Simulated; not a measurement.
Energy landscape near a YSb$_{2}$ structure

Computed with an electronic-structure code, DFT PBEsol, scalar-relativistic, plane waves, PAW.

Settings: cutoff 420 eV, Γ-centred mesh 14×14×6 on the computed 3-atom cell, Gaussian smearing of 0.10 eV; no spin polarisation.

Reference cell:

```
Y Sb
1.0
     1.80125   -3.18501    0.00000
     1.80125    3.18501    0.00000
     0.00000    0.00000    7.51645
Y Sb
1 2
Direct
  0.00000 0.00000 0.00000
  0.50000 0.00000 0.67376
  0.00000 0.50000 0.32624
```

Each variant moves atoms of this cell by the vectors given, if any (Å), and then applies a symmetric strain (tensor components, Cartesian axes). The reference cell isn't relaxed at this level. Energies are per atom at zero smearing, counted from the lowest variant. Pressure is positive in compression.

1. strain (xx yy zz yz xz xy, %) 2.70 5.08 -5.11 0.00 0.00 0.00; moves: Sb2 (0.000, 0.000, -0.073); Sb3 (0.000, 0.000, 0.073)
2. strain (xx yy zz yz xz xy, %) -6.45 -7.47 2.04 0.00 0.00 0.00; moves: Sb2 (0.000, 0.000, -0.073); Sb3 (0.000, 0.000, 0.073)
3. strain (xx yy zz yz xz xy, %) 6.47 -5.45 0.39 0.00 0.00 0.00; moves: Sb2 (0.000, 0.000, -0.306); Sb3 (0.000, 0.000, 0.306)

```csv
result,ΔE (meV/atom),P (GPa),largest force (eV/Å)
A,0.0,-2.73,0.46
B,166.2,-0.79,2.14
C,19.6,3.55,0.74
```

Question: Which variant gave which result?

Answer: A is 1, B is 3, C is 2. The pressure falls as the cell grows: from the smallest volume to the largest the variants are 2, 3, 1.

Cost: 3 timed runs behind this (PBEsol single point; inputs of 3 atoms) took 35 to 41 s of wall time each, on one thread (processor not recorded). Launch command: `dft run input.yaml --threads 1 --pin off --max-ram 1331MiB --backend cpu --events-out ev --progress --plain --runs-dir out`. The program was a development build.
